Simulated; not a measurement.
**CaF₂: a vibration from a frozen displacement**

All numbers below come from DFT r2SCAN, scalar-relativistic, plane waves, PAW. Cutoff 500 eV, Γ-centred 8×6×4 k-points, Gaussian smearing of 0.05 eV. No spin polarisation. Energies are free energies at this smearing, counted from the undisturbed cell; pressure is positive in compression.

The starting cell (relaxed at this level; this form isn't the usual structure):

```xyz
6
Lattice="3.4727 0.0000 0.0000 0.0000 4.1257 0.0000 0.0000 0.0000 5.8950" Properties=species:S:1:pos:R:3 pbc="T T T"
Ca    0.0000    0.5960    4.1400
Ca    0.0000    3.5297    1.1925
F     1.7363    0.3706    5.7756
F     0.0000    2.6113    5.0163
F     0.0000    1.5144    2.0688
F     1.7363    3.7551    2.8281
```

Every F atom is moved by x along the Cartesian unit vector (0.000, 0.000, 1.000); the cell and all other atoms stay fixed. The cell's volume is 84.46 Å³; the moved atoms weigh 75.994 u together and the others 80.156 u.

```csv
x (Å),ΔE (meV/cell),total force on the moved atoms along the move (eV/Å),pressure (GPa)
-0.2000,202.21,1.9546,2.0662
-0.1500,115.82,1.4988,1.2247
-0.1000,52.59,1.0272,0.5919
-0.0500,13.50,0.5316,0.1803
0.0000,0.00,0.0018,0.0026
0.0500,14.10,-0.5750,0.0725
0.1000,58.54,-1.2144,0.4049
0.1500,136.89,-1.9348,1.0163
0.1750,190.17,-2.3320,1.4320
0.2000,253.73,-2.7576,1.9244
```

Problem. What frequency belongs to this motion?

Solution. The force constant is k = −dF/dx = 11.066 eV/Å², from the parabola through x = -0.0500, 0 and 0.0500. In every cell the moved atoms swing against the rest, so the mass is μ = m₁m₂/(m₁ + m₂) = 39.010 u, and ν̃ = 521.5 cm⁻¹ × √(|k|/μ) = 278 cm⁻¹. The pattern needn't be a normal mode: ν̃² is then a weighted mean of the squared nonzero frequencies at the zone centre of this cell, taken without macroscopic field, so it lies between the lowest and the highest of them.

Problem. How far does the harmonic law reach?

Solution. At x = -0.200 Å, kx²/2 = 221.32 meV against the computed 202.21 meV (-8.6 %): the well softens in this direction at large amplitude.

Cost: 10 runs of about 4.3 core-minutes in all, on Intel Xeon Platinum 8488C (Sapphire Rapids) (shared hosts).

The well is lopsided rather than simply soft. Moving fluorine towards negative x costs less than the harmonic law predicts, but moving it the other way costs more, with 253.73 meV at 0.2000 Å against 202.21 meV at -0.2000 Å. The arrangement is polar along the displacement, so symmetry permits a cubic term in the energy. Its sign probably reflects short-range Ca–F repulsion: positive x drives each Ca into a short contact lying mostly along the motion, while negative x compresses contacts that are more oblique or longer.

The pressure has the opposite asymmetry, being higher on the softer side at every matched amplitude, so the energy cost alone doesn't indicate how strongly the motion couples to volume. Since the two ionic sublattices move rigidly against each other, the motion changes the polarisation and should couple to infrared light. The positive curvature shows that the structure resists this particular displacement, but doesn't rule out an instability along another pattern or at another wavevector.
